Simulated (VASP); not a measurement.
# Settings for AgBr: relaxation of the cell

AgBr, Fm-3m (no. 225), 2 atoms in the cell. R2SCAN; PAW potentials Ag, Br (PBE set). VASP 6.6.1. The cell is changed on purpose: volume scaled by 0.95.

Wanted: cell volume within 0.2 %; lattice lengths within 0.1 %; shortest distances from each atom, periodic images included within 0.005 Å.

What the run is for: cell.

Caution: several EDIFFG values stop at the same step here, so the series hardly tests them.

The series start from Plane-wave cutoff (eV): 380; k-point mesh: 6 × 6 × 6; Relaxation passes: 2; Ionic threshold (EDIFFG): -0.005; Electronic threshold (eV): 1e-6; Precision mode (PREC): Accurate; Relaxation algorithm: IBRION=2 POTIM=0.5. Each series keeps the choices made before it, and each single choice may use up half of a tolerance. Times cover all steps of a run.

## Plane-wave cutoff (eV)

| Plane-wave cutoff (eV) | Cell volume (Å³) | Lattice lengths, largest deviation against the largest value | Shortest distances from each atom, periodic images included, largest deviation (Å) | Time (s) |
|---|---|---|---|---|
| 250 | 46.92 | 1 % | 0.0288 | 52 |
| 290 | 48.31 | 0.029 % | 0.0008 | 44 |
| 320 | 48.05 | 0.21 % | 0.0060 | 46 |
| 380 | 48.06 | 0.2 % | 0.0059 | 70 |
| 440 | 48.35 | 0.00098 % | 0.0000 | 67 |
| 520 | 48.36 | 0.0071 % | 0.0002 | 70 |
| 650 (reference) | 48.35 | 0 % | 0.0000 | 90 |

Chosen: 440, the loosest value from which every tighter one stays within half of the tolerance.

## k-point mesh

| k-point mesh | Cell volume (Å³) | Lattice lengths, largest deviation against the largest value | Shortest distances from each atom, periodic images included, largest deviation (Å) |
|---|---|---|---|
| 3 × 3 × 3 | 49.07 | 0.5 % | 0.0145 |
| 4 × 4 × 4 | 48.55 | 0.15 % | 0.0043 |
| 5 × 5 × 5 | 48.38 | 0.031 % | 0.0009 |
| 6 × 6 × 6 | 48.35 | 0.0081 % | 0.0002 |
| 7 × 7 × 7 | 48.35 | 0.0037 % | 0.0001 |
| 9 × 9 × 9 (reference) | 48.34 | 0 % | 0.0000 |

Chosen: 5 × 5 × 5.

## Relaxation passes

| Relaxation passes | Cell volume (Å³) | Lattice lengths, largest deviation against the largest value | Shortest distances from each atom, periodic images included, largest deviation (Å) | Time (s) |
|---|---|---|---|---|
| 1 | 48.29 | 0.066 % | 0.0019 | 35 |
| 2 | 48.38 | 0 % | 0.0000 | 58 |
| 3 (reference) | 48.38 | 0 % | 0.0000 | 61 |

Chosen: 2.

## Ionic threshold (EDIFFG)

| Ionic threshold (EDIFFG) | Cell volume (Å³) | Lattice lengths, largest deviation against the largest value | Shortest distances from each atom, periodic images included, largest deviation (Å) |
|---|---|---|---|
| -0.05 | 48.29 | 0.051 % | 0.0015 |
| -0.02 | 48.29 | 0.051 % | 0.0015 |
| -0.01 | 48.38 | 0.015 % | 0.0004 |
| -0.005 | 48.38 | 0.015 % | 0.0004 |
| -0.002 (reference) | 48.36 | 0 % | 0.0000 |

Chosen: -0.01.

The chosen run and the next tighter one took the same steps, so the threshold itself isn't tested here.

## Electronic threshold (eV)

| Electronic threshold (eV) | Cell volume (Å³) | Lattice lengths, largest deviation against the largest value | Shortest distances from each atom, periodic images included, largest deviation (Å) | Time (s) |
|---|---|---|---|---|
| 0.0001 | 48.35 | 0.014 % | 0.0004 | 39 |
| 1e-5 | 48.39 | 0.012 % | 0.0004 | 42 |
| 1e-6 | 48.38 | 0.0071 % | 0.0002 | 50 |
| 1e-7 (reference) | 48.37 | 0 % | 0.0000 | 57 |

Chosen: 0.0001.

## Precision mode (PREC)

| Precision mode (PREC) | Cell volume (Å³) | Lattice lengths, largest deviation against the largest value | Shortest distances from each atom, periodic images included, largest deviation (Å) | Time (s) |
|---|---|---|---|---|
| Normal | 48.36 | 0.0032 % | 0.0001 | 23 |
| Accurate (reference) | 48.35 | 0 % | 0.0000 | 39 |

Chosen: Normal.

## Relaxation algorithm

| Relaxation algorithm | Cell volume (Å³) | Lattice lengths, largest deviation against the largest value | Shortest distances from each atom, periodic images included, largest deviation (Å) | Time (s) |
|---|---|---|---|---|
| IBRION=2 POTIM=0.5 | 48.36 | 0 % | 0.0000 | 23 |
| IBRION=2 POTIM=0.2 | 48.33 | 0.018 % | 0.0005 | 25 |
| IBRION=1 POTIM=0.5 | 48.35 | 0.0051 % | 0.0001 | 23 |
| IBRION=1 POTIM=0.2 | 48.33 | 0.021 % | 0.0006 | 32 |

Chosen: IBRION=2 POTIM=0.5; no other choice that stays within half of the tolerance saves 30 % of the time.

## All choices together

| Input | Cell volume (Å³) | Lattice lengths, largest deviation against the largest value | Shortest distances from each atom, periodic images included, largest deviation (Å) | Time (s) |
|---|---|---|---|---|
| the program's defaults (naive) | 47.13 | 0.87 % | 0.0251 | 6.0 |
| chosen settings | 48.36 | 0.011 % | 0.0003 | 23 |
| reference settings throughout | 48.38 | 0 % | 0.0000 | 250 |

The tolerance is met.

Values of the reference run: Lattice lengths: 4.09, 4.09, 4.09 Å; Shortest distances from each atom, periodic images included: 2.892, 2.892, 2.892, 2.892, 2.892, 2.892, 2.892, 2.892 Å.

## The input

INCAR.step1:
```
METAGGA = R2SCAN
ISMEAR = 0
SIGMA = 0.03
LWAVE = False
LCHARG = False
NSW = 80
PREC = Normal
LASPH = True
LREAL = False
ALGO = Normal
EDIFF = 1E-4
NELM = 120
GGA_COMPAT = False
IBRION = 2
ISIF = 3
EDIFFG = -0.01
NELMIN = 4
ENCUT = 440
EFERMI = MIDGAP
LMIXTAU = True
KPAR = 2
POTIM = 0.5
```

INCAR.step3, as INCAR.step1 but for:
```
- NSW = 80
- IBRION = 2
- ISIF = 3
- EDIFFG = -0.01
- NELMIN = 4
- POTIM = 0.5
+ ISIF = 2
```

KPOINTS:
```
Automatic mesh
0
Gamma
  5 5 5
  0 0 0
```

POSCAR.step1:
```
AgBr
1.0
    0.0000000000      2.8214939902      2.8214939902
    2.8214939902      0.0000000000      2.8214939902
    2.8214939902      2.8214939902      0.0000000000
Ag Br
1 1
Direct
    0.0000000000      0.0000000000      0.0000000000
    0.5000000000      0.5000000000      0.5000000000
```

Commands (each step's output is kept before the next begins):
```
cat potpaw_PBE.64/Ag/POTCAR potpaw_PBE.64/Br/POTCAR > POTCAR
cp INCAR.step1 INCAR
cp POSCAR.step1 POSCAR
mpirun -np 2 vasp_std > vasp.out
cp CONTCAR POSCAR
mpirun -np 2 vasp_std > vasp.out
cp CONTCAR POSCAR
cp INCAR.step3 INCAR
mpirun -np 2 vasp_std > vasp.out
```

The chosen input took VASP 6.6.1 23 s on 2 cores (Intel Xeon 6975P-C (Granite Rapids)), a shared host.
